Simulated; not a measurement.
# ZnPd under pressure: fit and missing row

ZnPd, P4/mmm, a = 2.901 Å, c = 3.430 Å. The structure is a Materials Project entry; whether it is the stable form wasn't checked. The program: PBE, PAW, 420 eV, Γ-centred 14×14×12 mesh on 2 atoms, Gaussian smearing 0.10 eV; no spin polarisation. Cell and atoms are relaxed at each pressure, and no other structure is tried, so the rows at high pressure may lie past a change of phase.

```
V (Å³/atom) P (GPa)
          ?    90.00
     11.719    50.00
     12.699    24.98
     13.440    12.00
     14.054     3.97
     14.337     0.93
     14.432    -0.01
     14.530    -0.94
```

Task: Take V0 = 14.432 Å³/atom, count pressures from its P0 = -0.01 GPa, fit the third-order Birch–Murnaghan form to the other rows, and predict the missing volume.

Result: With the Eulerian strain f = ½[(V0/V)^(2/3) − 1] and y = (P − P0)/[3f(1 + 2f)^(5/2)], the form is the line y = B0 + 1.5 B0 (B0′ − 4) f. Rows (f, y): 0.07446, 158.2; 0.04451, 151.2; 0.02431, 146.2; 0.00893, 142.1; 0.00221, 140.2; -0.00225, 139.3. Means f = 0.02536, y = 146.20; Σ(Δf)² = 0.004347, ΣΔfΔy = 1.082; the slope is their ratio. y = 139.9 + 248.9 f GPa, so B0 = 139.9 GPa and B0′ = 4 + 2 × (248.9)/(3 × 139.9) = 5.19. P = 90.00 GPa is met at f = 0.10944 (y = 167.14), so V = V0 (1 + 2f)^(−3/2) = 10.725 Å³/atom. The run gave 10.712 Å³/atom, so the fit is 0.013 Å³/atom too high, 0.34 % of the span of the series, against an rms of 0.001 Å³/atom on the fitted rows. The row lies outside the fitted range. The points of y bend away from a line: a fourth-order term fitted to them gives P = 89.86 GPa at this row's volume (the line 90.64, the run 90.00).

The mesh isn't the same in all rows (14×14×12, 16×16×14).

Timing: 8 of the runs behind this (inputs of 2 atoms) took 27 to 74 s of wall time each (median 41 s), on one thread (processor not recorded). Among them: PBE cell relaxation, 46 s. Launch command of the longest: `dft run input.yaml --threads 1 --pin off --max-ram 1331MiB --backend cpu --events-out ev --progress --plain --runs-dir out`. The program was a development build.
